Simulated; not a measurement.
Set up this calculation, as the native input.

| Quantity | Value |
| --- | --- |
| Task | single point |
| Functional | PBE |
| Potentials or basis | built-in PAW |
| Cutoff | 420 eV (not typed: the program's choice for these potentials) |
| k mesh | 9 × 9 × 7 |
| Occupations | fermi-dirac, width 0.05 eV |
| Spin | no spin polarisation |

The system is CdO2.

```
CELL_PARAMETERS angstrom
3.47623 0.00000 0.00000
-1.73811 3.01050 0.00000
0.00000 0.00000 4.14808
ATOMIC_POSITIONS crystal
Cd 0.99450 0.00472 0.99246
O 0.34136 0.66529 0.24291
O 0.68025 0.34163 0.74211
```

The cell comes from a database or a generator and needn't be the stable form of this composition.

The cell isn't the ideal one: atoms moved at random, drawn with an rms of 0.05 Å.

One way to write it, as run:

input.yaml

```yaml
crystal:
  lattice:
    - [3.4762295762, 0.0, 0.0]
    - [-1.7381147881, 3.0105031223, 0.0]
    - [0.0, 0.0, 4.148076]
  atoms:
    - { symbol: Cd, position: [-0.0055, 0.004719, -0.007542] }
    - { symbol: O, position: [0.341359, 0.665291, 0.242906] }
    - { symbol: O, position: [0.680247, 0.341631, 0.742109] }
hamiltonian:
  xc: pbe
  pseudopotentials: { kind: paw }
kpoints:
  mp_grid: { grid: [9, 9, 7] }
scf:
  occupations: { method: fermi_dirac, width: 0.05 }
output:
  forces: true
  stress: true
  eigenvalues: true
```

Potentials or basis: built-in PAW.

Run with:

```bash
$ dft run input.yaml --threads 2 --pin off --max-ram 5120MiB --backend cpu --events-out ev --progress --plain --runs-dir out
```

It gave:

The pressure is -6.1 GPa, the largest force is 0.515 eV/Å and the band gap on the k mesh is none (metal or under the smearing width).

Caveat: the pressure holds a Pulay correction of +0.6 GPa for the finite cutoff.

It took 11 s on 2 threads of Arm Neoverse V1, on a shared host, peak memory 0.49 GiB.
